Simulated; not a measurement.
# H4IN: a single-point run

The task is a single-point run on H4IN. The structure is shown as the input types it.

Computed with an electronic-structure code (density functional or hybrid calculation with the settings of its input, plane waves (as first typed), unless a step's input says otherwise).

1 further run of the same task is left out (it didn't finish).

**1. The structure to begin with**

The structure is orthorhombic, space group Imm2 (No. 44). Conventional cell: a = 5.229 Å, b = 7.181 Å, c = 4.941 Å, α = 90.00°, β = 90.00°, γ = 90.00°. Around H (site symmetry m) lie 1 N at 1.03 Å. Around H (site symmetry m) lie 1 N at 1.02 Å. I (site symmetry mm2) has 4 H at 2.55 to 2.80 Å as nearest neighbours. N (site symmetry mm2) is surrounded by 4 H at 1.02 to 1.03 Å.

As a file:

```
H I N
1.0
    -2.61445    3.59042    2.47045
     2.61445   -3.59042    2.47045
     2.61445    3.59042   -2.47045
H I N
4 1 1
Cartesian
  -1.7754 3.5904 1.8293
  1.7754 3.5904 1.8293
  0.0000 0.8453 0.5389
  0.0000 6.3356 0.5389
  0.0000 3.5904 -0.0005
  0.0000 0.0000 4.9037
```

**2. Running it**

input.yaml

```yaml
crystal:
  lattice:
    - [-2.6144547086, 3.5904158838, 2.4704530225]
    - [2.6144547086, -3.5904158838, 2.4704530225]
    - [2.6144547086, 3.5904158838, -2.4704530225]
  atoms:
    - { symbol: H, position: [0.8702370127, 0.0307021247, 0.160465112] }
    - { symbol: H, position: [0.8702370127, 0.7097719007, 0.839534888] }
    - { symbol: H, position: [0.2267884981, 0.1090782505, 0.1177102476] }
    - { symbol: H, position: [0.9913680029, 0.1090782505, 0.8822897524] }
    - { symbol: I, position: [0.4999029652, -9.70348e-05, 0.5] }
    - { symbol: "N", position: [0.9924675284, 0.9924675284, 0.0] }
kpoints:
  mp_grid: { grid: [6, 6, 6] }
hamiltonian:
  xc: pbesol
scf:
  occupations: { method: fixed }
  n_extra_bands: 5
  convergence: { dr2_threshold: 0.01 }
  max_iter: 90
output:
  forces: true
  stress: true
  eigenvalues: true
```

Command:

```console
$ dft run input.yaml --threads 4 --pin off --max-ram 4608MiB --backend cpu --events-out ev --progress --plain --runs-dir out
```

Q: Will this input give a usable result? If not, why, and what should change?

The program finished normally, with warnings (force scf threshold loose, stress scf threshold loose). Its log warns: «scf.convergence.dr2_threshold = 1e-2 eV is looser than this run's default, which is 1e-7 eV or tighter. The error in the forces grows as the threshold's square root ...»

The threshold asked is loose, but the program put off the close and ended at dr2 = 3.8e-8, so little accuracy was lost here.

The test: delete scf.convergence.dr2_threshold (the default then holds).

Of two timed runs behind this (inputs of 6 atoms), the shorter took 4 s of wall time and the longer 4.6 s, on 4 threads of Intel Xeon at 2.5 GHz (Skylake/Cascade Lake). Of these: PBEsol single point, 4 s. The hosts were shared with other jobs. The program was a development build.
